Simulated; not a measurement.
# VO2 (C2/m): relaxation of cell and atoms with RPBE

Aim: the relaxation of cell and atoms of VO2 with RPBE.

Program: an electronic-structure code. These are calculated values, not measurements. Logs are shortened: lines on timing, memory, paths and dates and some standing lists are left out, and cuts for length are marked.

### 1 The structure

It takes space group C2/m (No. 12, monoclinic). Conventional cell: a = 12.030 Å, b = 3.693 Å, c = 6.420 Å, α = 90.00°, β = 106.10°, γ = 90.00°. V (site symmetry m) has 5 O at 1.83 to 1.92 Å as nearest neighbours. Around V (site symmetry m) lie 1 O at 1.66 Å. Around O (site symmetry m) lie 4 V at 1.97 to 2.18 Å. O (site symmetry m) is surrounded by 3 V at 1.83 to 1.96 Å. Around O (site symmetry m) lie 1 V at 1.66 Å. Around O (site symmetry m) lie 3 V at 1.92 to 1.97 Å.

### 2 Relaxation of cell and atoms, RPBE, collinear spin, ferromagnetic start

File input.yaml:

```yaml
crystal:
  lattice:
    - [6.015, -1.8465, 0.0]
    - [6.015, 1.8465, 0.0]
    - [-1.7803600742, 0.0, 6.1682021697]
  atoms:
    - { symbol: V, position: [0.098, 0.098, 0.7], spin: 2.0 }
    - { symbol: V, position: [0.902, 0.902, 0.3], spin: 2.0 }
    - { symbol: V, position: [0.195, 0.195, 0.275], spin: 2.0 }
    - { symbol: V, position: [0.805, 0.805, 0.725], spin: 2.0 }
    - { symbol: O, position: [0.262, 0.262, 0.627] }
    - { symbol: O, position: [0.738, 0.738, 0.373] }
    - { symbol: O, position: [0.066, 0.066, 0.405] }
    - { symbol: O, position: [0.934, 0.934, 0.595] }
    - { symbol: O, position: [0.137, 0.137, 0.009] }
    - { symbol: O, position: [0.863, 0.863, 0.991] }
    - { symbol: O, position: [0.358, 0.358, 0.271] }
    - { symbol: O, position: [0.642, 0.642, 0.729] }
hamiltonian:
  xc: rpbe
  pseudopotentials: { kind: paw }
magnetization:
  spin_polarized: true
kpoints:
  mp_grid: { grid: [8, 8, 5] }
scf:
  occupations: { method: fermi_dirac, width: 0.05 }
output:
  forces: true
  stress: true
  eigenvalues: true
relax:
  f_tol: 0.01
  max_steps: 40
  cell: { stress_tol: 0.05 }
```

Potentials or basis: built-in PAW.

Run with:

```
> dft run input.yaml --threads 4 --pin off --max-ram 11264MiB --backend cpu --events-out ev --progress --plain --runs-dir out
```

What it wrote:

```text
Warning: RAYON_NUM_THREADS=4 ignored (pool sized by the plan → 4); use --threads N
Engine: dft, x86_64-unknown-linux-gnu
Pseudopotentials: kind: paw
Pseudopotential: V, paw, valence charge 13, recommended cutoff 420 eV (normal), V.paw
Pseudopotential: O, paw, valence charge 6, recommended cutoff 420 eV (normal), O.paw
Functional definition: RPBE
  parameter kappa = 0.804
  parameter beta = 0.06672455060314922
  exchange = rpbe_x(kappa = kappa, mu = beta*pi^2/3)
  correlation = pbe_c(beta = beta)
Crystal: 12 atoms, lattice volume = 137.017 Å³
Basis set: ecut = 420 eV, 2677 PW (Γ), exchange–correlation on 90×90×90 points (8 copies of the dense FFT grid, shifted against one another)
Bands: 66, of which v1, the nominal top of the filled ones, is band 50 counted from 1 (49 counted from 0)
Symmetry: 4 space group operations
Space group: C2/m (ITA 12), of the structure as read, at distance tolerance 5.2e-5 Å
Magnetic group: BNS 12.58 (UNI 65), of the structure as read, at distance tolerance 5.2e-5 Å
k-points: 93 of 320
Non-local potential: V, projectors of the file, l = 0: 3, l = 1: 2, l = 2: 3, l = 3: 1
Non-local potential: O, projectors of the file, l = 0: 2, l = 1: 2, l = 2: 1
PAW form: soft (Blöchl's): semilocal exchange-correlation on the pseudo side does not see the compensation charge
PAW frozen core: V, regenerated for the run's functional, and the local potential with it (the file was generated under x = pbe(κ = 0.804, μ = 0.2195149727645171), c = pbe(β = 0.06672455060314922))
PAW frozen core: O, regenerated for the run's functional, and the local potential with it (the file was generated under x = pbe(κ = 0.804, μ = 0.2195149727645171), c = pbe(β = 0.06672455060314922))
PAW one-centre angular grid: V, 590 points (default); XC on 64 Gauss nodes
PAW one-centre angular grid: O, 110 points (default); XC on 64 Gauss nodes
Initial density: superposition of atomic densities (chi_scale 0.1, normalization cell, long waves kept (reshape's long-wave potential 0.04 eV rms))
Starting moments: Σ|m| = 8 μB on 4 of 12 sites
Initial wavefunctions: pseudopotential atomic-orbital guess
Functional: x = rpbe, c = pbe(β = 0.06672455060314922)
SCF iter   1: F=—  HF=-16228.139926 eV  |F-HF|=—  |Δ(HF+E_count)|=         —  Δρ=5.18e-2 (↑3.72e-2 ↓5.18e-2)  dr2=5.78e0  dr2_m=1.39e0  M=4.000 μB ∫|m|=6.338 μB  β_m=0.30  ethr=3.10e-3  ⟨swp⟩=6.1  Hψ=42225  notcnv=0
Mixer restart at iter 1: flushing history
preconditioner: auto → Kerker (q_TF=auto, 2.589 Å⁻¹)  [metal: Δε(μ)=0.003 eV  Ē_g=10.407 eV  σ=0.050 eV  W_gap=0.01  n_scr=40 (ndim 8)  ℏωp=26.2 eV  f_vac=0.055  D(μ)=5.16/eV (n_scr^D=44)]
spin=Collinear: Kerker preconditioning applied to the charge; magnetization (m = ρ↑ − ρ↓) channel mixes plain (no charge-response kernel on spin).
SCF iter   2: F=—  HF=-16227.507111 eV  |F-HF|=—  |Δ(HF+E_count)|=   6.33e-1  Δρ=3.78e-2 (↑2.57e-2 ↓3.78e-2)  dr2=3.45e0  dr2_m=7.08e-1  M=4.000 μB ∫|m|=6.251 μB  β_m=0.60  ethr=3.10e-3  ⟨swp⟩=2.0  Hψ=15613  notcnv=0  defer=1251
SCF iter   3: F=—  HF=-16228.422425 eV  |F-HF|=—  |Δ(HF+E_count)|=   9.15e-1  Δρ=1.16e-2 (↑1.10e-2 ↓1.16e-2)  dr2=9.89e-1  dr2_m=6.91e-2  M=4.000 μB ∫|m|=5.724 μB  β_m=0.70  ethr=3.10e-3  ⟨swp⟩=2.0  Hψ=18534  notcnv=0  defer=1251
SCF iter   4: F=—  HF=-16228.256427 eV  |F-HF|=—  |Δ(HF+E_count)|=   1.66e-1  Δρ=6.78e-3 (↑6.78e-3 ↓4.35e-3)  dr2=3.17e-1  dr2_m=1.54e-2  M=4.000 μB ∫|m|=5.336 μB  β_m=0.85  ethr=9.89e-4  ⟨swp⟩=3.0  Hψ=20096  notcnv=0  defer=1025
SCF iter   5: F=—  HF=-16228.323283 eV  |F-HF|=—  |Δ(HF+E_count)|=   6.69e-2  Δρ=4.34e-3 (↑4.34e-3 ↓3.24e-3)  dr2=1.05e-1  dr2_m=1.34e-3  M=4.000 μB ∫|m|=5.085 μB  β_m=0.90  ethr=3.17e-4  ⟨swp⟩=2.1  Hψ=18431  notcnv=0  defer=1009
SCF iter   6: F=—  HF=-16228.343761 eV  |F-HF|=—  |Δ(HF+E_count)|=         —  Δρ=1.83e-3 (↑1.79e-3 ↓1.83e-3)  dr2=3.36e-2  dr2_m=8.23e-5  M=4.000 μB ∫|m|=5.031 μB  β_m=0.90  ethr=1.05e-4  ⟨swp⟩=2.0  Hψ=19843  notcnv=0  defer=1009
Mixer restart at iter 6: flushing history
SCF iter   7: F=—  HF=-16228.357491 eV  |F-HF|=—  |Δ(HF+E_count)|=   1.37e-2  Δρ=1.26e-3 (↑1.26e-3 ↓9.08e-4)  dr2=1.82e-2  dr2_m=2.30e-4  M=4.000 μB ∫|m|=5.032 μB  β_m=0.95  ethr=3.36e-5  ⟨swp⟩=2.2  Hψ=20486  notcnv=0  defer=887
SCF iter   8: F=—  HF=-16228.363247 eV  |F-HF|=—  |Δ(HF+E_count)|=   5.76e-3  Δρ=6.78e-4 (↑6.78e-4 ↓5.78e-4)  dr2=9.73e-3  dr2_m=4.11e-5  M=4.000 μB ∫|m|=5.030 μB  β_m=0.97  ethr=1.82e-5  ⟨swp⟩=2.2  Hψ=18552  notcnv=0  defer=815
SCF iter   9: F=—  HF=-16228.370053 eV  |F-HF|=—  |Δ(HF+E_count)|=   6.81e-3  Δρ=4.36e-4 (↑4.36e-4 ↓2.85e-4)  dr2=1.40e-3  dr2_m=2.55e-5  M=4.000 μB ∫|m|=5.025 μB  β_m=0.94  ethr=9.73e-6  ⟨swp⟩=2.0  Hψ=19122  notcnv=0  defer=815
[... 269 lines left out ...]
basis re-selected at this cell: Δ(F+E_penalty+E_count) = -8.022e-4 eV, ΔP = +0.005 GPa vs the last step (what re-selecting the basis moved, of the pressure what is left beyond the Pulay correction that the steps carried, after the strain that the cell walked since its last selection, with what the two solves' SCF thresholds leave and, on support functions, any second-order correction that the steps lacked; it is no measure of the basis error at this ecutwfc). This SCF's stress stands 2.48e-2 GPa from its target on what of the cell is left free (relax.cell.stress_tol is 5.00e-2 GPa) and its largest allowed force component is 5.42e-3 eV/Å (relax.f_tol is 1.00e-2 eV/Å): within both
SCF converged after 11 iterations
Magnetization: 4.0000 μB (52.0000 up, 48.0000 down)
Absolute magnetization: 5.1074 μB (∫|ρ↑−ρ↓|, with the PAW one-centre terms)
Spin contamination: 0.0857 ħ² per cell (⟨S²⟩ above its minimum at these occupations)
Per-site moments (μB) at R_I (Å): [(0.9803989985182011, 0.7660908315130193), (0.9803989985181992, 0.7660908315130178), (0.6163906337258391, 0.692635531732158), (0.616390633725839, 0.6926355317321577), (-0.02087028269828135, 0.7977560172840793), (-0.020870282698281534, 0.7977560172840792), (-0.061488280737691366, 0.7660908315130178), (-0.061488280737691, 0.7660908315130193), (-0.09704456375009009, 0.692635531732158), (-0.09704456375009, 0.6926355317321577), (-0.06147406712211584, 0.7878291532778808), (-0.0614740671221161, 0.7878291532778805)]
Free energy (F): -16229.531644 eV
Harris-Foulkes:  -16229.531644 eV  (|F-HF|=5.46e-12)
Internal energy: -16229.486444 eV  (E = F + TS)
E sigma→0 (E₀):  -16229.509044 eV
Entropy (-TS):   -0.045201 eV (-3.767 meV/atom)
Fermi energy:    8.714204 eV
--- Per-component energies (eV) ---
  E_band       = -1125.757048
  E_kinetic    = 2736.221549
  E_local      = -9164.900730  (includes V_loc(G=0)·N_el)
  E_nonlocal   = 175.911758
  E_hartree    = 3794.899593
  E_xc         = -1112.315883
  E_vxc        = -1410.649244  (∫ρ·V_xc dr)
  E_paw        = -5732.984036  (= ΣΔE_a)
  E_vpaw       = -1052.159908  (= ΣTr[D̂ρ^β])
  E_aug_tail   = 0.020392  (compensation charges beyond the density's cutoff)
  E_ewald      = -6925.964470
  E_core_change = -0.374616  (= ΣΔE_core)
  E_smearing   = -0.045201  (= −TS)
  E_closure    = -0.000000  (closes the sum)
  Σ components = -16229.531644   (vs F -16229.531644, Δ=0.00e0)
--- Forces (eV/Å), atoms counted from 1 ---
  atom   1  V     -0.00294041     0.00000000     0.00438801
  atom   2  V      0.00294041    -0.00000000    -0.00438801
  atom   3  V     -0.00100612     0.00000000    -0.00483220
  atom   4  V      0.00100612    -0.00000000     0.00483220
  atom   5  O     -0.00103164    -0.00000000     0.00030996
  atom   6  O      0.00103164     0.00000000    -0.00030996
  atom   7  O     -0.00063590    -0.00000000     0.00022296
  atom   8  O      0.00063590     0.00000000    -0.00022296
  atom   9  O      0.00326239     0.00000000     0.00541996
  atom  10  O     -0.00326239     0.00000000    -0.00541996
  atom  11  O      0.00184225    -0.00000000     0.00300964
  atom  12  O     -0.00184225     0.00000000    -0.00300964
  max |Σ_I F_I| component: 4.34e-19 eV/Å
--- Stress (GPa, compression-positive) ---
        0.000625       0.000000      -0.015410
        0.000000      -0.010161      -0.000000
       -0.015410      -0.000000       0.014921
  P = ⅓ Tr σ = 0.0018 GPa (0.018 kbar)
--- Band table (eV; the first three rows and the last of 186) ---
  k-point 0 ↑: bands = ["-57.5410", "-57.5383", "-57.4148", "-57.4068", "-31.5032", "-31.4737", "-31.2972", "-31.2856", "-31.2489", "-31.2393", "-31.1869", "-31.1868", "-31.1791", "-31.1370", "-31.1220", "-31.1053", "-11.1853", "-10.4523", "-10.0243", "-9.9930", "-9.8597", "-9.8187", "-9.7821", "-9.7004", "1.9789", "2.2438", "2.4238", "2.4323", "2.6394", "2.7438", "2.9720", "3.0908", "3.3772", "3.5972", "3.9826", "4.3230", "4.4269", "4.7707", "4.7729", "4.9559", "5.0255", "5.2449", "5.4075", "5.4743", "5.5076", "5.6515", "6.1318", "6.1824", "7.8784", "8.1093", "8.4763", "8.5561", "8.6727", "8.7628", "9.6049", "9.7399", "9.7756", "9.9646", "10.2928", "10.4501", "10.5502", "10.8608", "11.2030", "11.4121", "11.7058", "11.7453"]
  k-point 1 ↑: bands = ["-57.5410", "-57.5383", "-57.4148", "-57.4068", "-31.5021", "-31.4739", "-31.2957", "-31.2858", "-31.2485", "-31.2397", "-31.1883", "-31.1864", "-31.1794", "-31.1364", "-31.1229", "-31.1059", "-11.1461", "-10.4894", "-10.0832", "-9.9498", "-9.8668", "-9.8338", "-9.7658", "-9.6852", "2.0302", "2.1807", "2.3393", "2.4184", "2.6458", "2.9653", "2.9786", "3.0670", "3.3949", "3.4470", "4.0505", "4.4410", "4.4970", "4.6630", "4.6845", "4.9901", "5.0565", "5.1527", "5.3537", "5.5016", "5.5674", "5.7197", "6.0445", "6.1613", "7.9560", "8.1422", "8.4767", "8.5650", "8.5861", "8.7328", "9.5926", "9.7169", "9.7686", "9.9637", "10.3394", "10.4449", "10.5900", "10.6310", "11.2222", "11.3837", "11.5254", "11.6935"]
  k-point 2 ↑: bands = ["-57.5409", "-57.5384", "-57.4149", "-57.4068", "-31.5005", "-31.4739", "-31.2927", "-31.2865", "-31.2477", "-31.2406", "-31.1907", "-31.1856", "-31.1801", "-31.1356", "-31.1245", "-31.1068", "-11.0691", "-10.5648", "-10.1310", "-9.9324", "-9.8663", "-9.8515", "-9.7494", "-9.6626", "2.1066", "2.1440", "2.2396", "2.3974", "2.6214", "2.9877", "3.0442", "3.1570", "3.4249", "3.5464", "4.1838", "4.1994", "4.4785", "4.5779", "4.6434", "4.8351", "5.2466", "5.2540", "5.3331", "5.5244", "5.6092", "5.7966", "5.8844", "6.1333", "8.1264", "8.2237", "8.4090", "8.4947", "8.5410", "8.6421", "9.6266", "9.6980", "9.7026", "9.9598", "10.2503", "10.4044", "10.4354", "10.7115", "11.2588", "11.3276", "11.4946", "11.6048"]
  k-point 92 ↓: bands = ["-56.6112", "-56.6087", "-56.0805", "-56.0718", "-30.8013", "-30.7737", "-30.2824", "-30.2729", "-30.1592", "-30.1523", "-30.0341", "-30.0271", "-29.8954", "-29.8443", "-29.6650", "-29.6290", "-10.8691", "-10.6976", "-10.2446", "-10.1540", "-9.9670", "-9.9169", "-9.8459", "-9.7859", "2.2720", "2.3577", "2.6124", "2.7746", "2.8329", "2.8918", "3.1201", "3.2933", "3.5971", "3.9091", "4.2538", "4.2562", "4.4908", "4.5320", "4.8162", "5.0245", "5.0278", "5.0355", "5.0753", "5.3964", "5.6172", "5.8896", "6.0255", "6.1513", "9.5016", "9.5883", "9.7638", "9.8908", "9.9357", "9.9518", "10.5360", "10.7690", "10.7740", "10.8228", "11.0180", "11.1515", "11.2462", "11.2520", "11.3100", "11.5257", "12.2800", "12.5563"]
--- Relaxed structure (12 steps of the walk, 10 accepted, 2 SCFs on fresh bases) ---
  F+E_penalty+E_count = -16229.53164430 eV   max|allowed force component| = 5.420e-3 eV/Å   (the final SCF, on the basis selected at the relaxed cell)
  cell:  # Å, volume = 140.9451 Å³
    - [6.035854541098792, -1.8637840228682943, -0.044812229275206256]
    - [6.035854541098792, 1.8637840228682943, -0.044812229275206256]
    - [-1.8324863389019908, 0.0, 6.278092504959784]
  atoms:
    - { symbol: V, position: [0.10071004849432252, 0.10071004849432252, 0.6992507229806847] }
    - { symbol: V, position: [0.8992899515056778, 0.8992899515056778, 0.30074927701931536] }
    - { symbol: V, position: [0.19391041402344467, 0.19391041402344467, 0.2720368638158706] }
    - { symbol: V, position: [0.8060895859765551, 0.8060895859765551, 0.7279631361841294] }
    - { symbol: O, position: [0.26944555922639535, 0.26944555922639535, 0.6634418609776229] }
    - { symbol: O, position: [0.7305544407736047, 0.7305544407736047, 0.336558139022377] }
    - { symbol: O, position: [0.05966003227197928, 0.05966003227197928, 0.3701475353418531] }
    - { symbol: O, position: [0.9403399677280208, 0.9403399677280208, 0.6298524646581469] }
    - { symbol: O, position: [0.13530075684399026, 0.13530075684399026, 0.00605148728146882] }
    - { symbol: O, position: [0.8646992431560097, 0.8646992431560097, 0.9939485127185311] }
    - { symbol: O, position: [0.3638489169526402, 0.3638489169526402, 0.29384008922874355] }
    - { symbol: O, position: [0.6361510830473598, 0.6361510830473598, 0.7061599107712566] }
```

Run time: 7.1 min. Hardware: 4 threads of Intel Xeon Platinum 8375C at 2.90GHz (Ice Lake), shared host; peak memory 1.5 GiB.

Results:

```yaml
Free_energy: -16229.5316 eV
Relaxed_volume: 11.75 Å³/atom
Relaxed_cell: a = 6.317 Å, b = 6.317 Å, c = 6.540 Å, α = 105.93°, β = 105.93°, γ = 34.32°
Space_group_after_relaxing_to_0.05_Å: C2/m (No. 12)
Energy_gained_by_relaxing: 96.8 meV/atom
Ionic_steps: 12
Pressure_after_relaxing: 0.0 GPa
Largest_force_after_relaxing: 0.006 eV/Å
Band_gap_on_the_k_mesh: none (metal or under the smearing width)
Net_moment: 4.00 μB per cell
Absolute_moment: 5.11 μB per cell
Site_moments: V +0.98, +0.62; O -0.02, -0.06, -0.10 μB
```

Forces in eV/Å, atoms in the order of the input:
```
V   -0.003  0.000  0.004
V    0.003  0.000 -0.004
V   -0.001  0.000 -0.005
V    0.001  0.000  0.005
O   -0.001  0.000  0.000
O    0.001  0.000  0.000
O   -0.001  0.000  0.000
O    0.001  0.000  0.000
O    0.003  0.000  0.005
O   -0.003  0.000 -0.005
O    0.002  0.000  0.003
O   -0.002  0.000 -0.003
```

Step by step:
```
step  energy change (eV)  largest force (eV/Å)  volume (Å³)
   1              0.0000                3.2084       137.02
   2             -0.7608                1.7017       140.47
   3             -1.0968                0.4636       142.09
   4             -1.1414                0.1128       140.75
   5             -1.1430                0.0491       140.77
   6             -1.1433                0.0115       140.74
   7             -1.1433                0.0142       140.74
   8             -1.1434                0.0009       140.72
   9             -1.1613                0.0018       140.72
  10             -1.1605                0.0165       140.98
  11             -1.1606                0.0063       140.95
  12             -1.1614                0.0063       140.95
```

Final structure:
```
CELL_PARAMETERS angstrom
6.03585 -1.86378 -0.04481
6.03585 1.86378 -0.04481
-1.83249 0.00000 6.27809
ATOMIC_POSITIONS crystal
V 0.10071 0.10071 0.69925
V 0.89929 0.89929 0.30075
V 0.19391 0.19391 0.27204
V 0.80609 0.80609 0.72796
O 0.26945 0.26945 0.66344
O 0.73055 0.73055 0.33656
O 0.05966 0.05966 0.37015
O 0.94034 0.94034 0.62985
O 0.13530 0.13530 0.00605
O 0.86470 0.86470 0.99395
O 0.36385 0.36385 0.29384
O 0.63615 0.63615 0.70616
```

Caveat: the plane-wave basis is chosen anew once the cell has moved, so the energies of steps on either side of that aren't comparable; the pressure holds a Pulay correction of +0.6 GPa for the finite cutoff; semilocal functionals often make such compounds metallic where correlation or magnetic order opens a gap, which also shifts bond lengths; the PAW data sets come from PBE, with cores solved anew for the run's functional, which leaves a small shift of forces and pressure. Zero-point motion and thermal expansion aren't in these numbers.
